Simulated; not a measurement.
# GeSe2: the cost of one run

Computed with an electronic-structure code (DFT PBEsol, scalar-relativistic, plane waves, PAW, unless a step's input says otherwise).

3 further runs of the same task are left out: 1 that didn't finish, 2 set aside as unsound or not needed.

### 1 Starting point

It takes space group I-42d (No. 122, tetragonal). Conventional cell: a = 5.781 Å, b = 5.781 Å, c = 9.620 Å, α = 90.00°, β = 90.00°, γ = 90.00°. Ge (site symmetry -4) has 4 Se at 2.38 Å as nearest neighbours. Around Se (site symmetry 2) lie 2 Ge at 2.38 Å.

Coordinates:

```xyz
12
Lattice="-2.8907 2.8907 -4.8098 -5.7814 0.0000 0.0000 -2.8907 8.6721 4.8098" Properties=species:S:1:pos:R:3 pbc="T T T"
Ge   -2.8907    2.8907    0.0000
Ge   -8.6721    8.6721    0.0000
Ge   -5.7814    2.8907   -2.4049
Ge   -2.8907    5.7814    2.4049
Se   -4.3299    4.3359   -3.6073
Se   -7.2206    7.2266    1.2025
Se   -4.3362    1.4392   -1.2025
Se   -4.3362    7.2206   -1.2025
Se   -4.3422    4.3362    1.2025
Se  -10.1236   10.1176    1.2025
Se   -7.2266    4.3422   -1.2025
Se   -4.3359    7.2329    3.6073
```

It is built from the cell relaxed beforehand with the same method (26.79 Å³/atom).

### 2 The reference: the undisturbed cell on the scan's mesh

The input, input.yaml:

```yaml
crystal:
  lattice:
    - [-2.8907012129, 2.8907012129, -4.8098004778]
    - [-5.7814024259, 0.0, 0.0]
    - [-2.8907012129, 8.6721036388, 4.8098004778]
  atoms:
    - { symbol: Ge, position: [0.25, 0.25, 0.25] }
    - { symbol: Ge, position: [0.75, 0.75, 0.75] }
    - { symbol: Ge, position: [0.625, 0.625, 0.125] }
    - { symbol: Ge, position: [0.125, 0.125, 0.625] }
    - { symbol: Se, position: [0.9374716443, 0.1864507998, 0.1874919902] }
    - { symbol: Se, position: [0.4374716443, 0.6864507998, 0.6874919902] }
    - { symbol: Se, position: [0.311981568, 0.5630547975, 0.061961222] }
    - { symbol: Se, position: [0.811981568, 0.0630547975, 0.561961222] }
    - { symbol: Se, position: [0.1874978368, 0.4385593732, 0.4375181827] }
    - { symbol: Se, position: [0.6874978368, 0.9385593732, 0.9375181827] }
    - { symbol: Se, position: [0.5630489509, 0.8119350295, 0.313028605] }
    - { symbol: Se, position: [0.0630489509, 0.3119350295, 0.813028605] }
basis:
  ecutwfc: 420
kpoints:
  mp_grid: { grid: [5, 6, 3] }
hamiltonian:
  xc: pbesol
scf:
  occupations: { method: gaussian, width: 0.05 }
output:
  forces: true
  stress: true
  eigenvalues: true
```

Started as:

```
$ dft run input.yaml --threads 2 --pin off --max-ram 5120MiB --backend cpu --events-out ev --progress --plain --runs-dir out
```

**Question.** How long does this run take on 2 threads of Arm Neoverse V2, shared host, and how much memory does it need?

About 69 s, with a peak of 1.4 GiB.
